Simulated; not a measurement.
EuCd:

```
CELL_PARAMETERS angstrom
3.91685 0.00000 0.00000
0.00000 3.91685 0.00000
0.00000 0.00000 3.91685
ATOMIC_POSITIONS crystal
Eu 0.50000 0.50000 0.50000
Cd 0.00000 0.00000 0.00000
```

The cell comes from a database or a generator and needn't be the stable form of this composition.

Base run:

```yaml
Program: an electronic-structure code
Functional: PBE
Potentials_or_basis: built-in PAW
Cutoff: "420 eV (not typed: the program's choice for these potentials)"
k_mesh: 6 × 6 × 6
Occupations: fermi-dirac, width 0.05 eV
Spin: collinear spin, ferromagnetic start
Starting_moments: "[5.2, 0.0] μB"
Fixed_moment: 5.2 μB
```

Its results: pressure 0.8 GPa; site moments Eu +6.25; Cd -0.34 μB.

**Question.** The run is repeated on the same cell with these changes: fixed moment from 5.2 μB to 7 μB; moments at the start from [5.2, 0.0] to [7.0, 0.0]. What comes out?

**Answer.** Pressure 0.4 GPa; site moments Eu +6.81; Cd +0.01 μB.

Caveats: the total moment is fixed, so each spin has its own Fermi level; the thresholds are loose for stress.

Of two timed runs behind this (PBE single point; inputs of 2 atoms), the shorter needed 2.8 s of wall time and the longer 3.1 s, on 2 threads of Arm Neoverse V2. The hosts were shared with other jobs. The program was a development build.
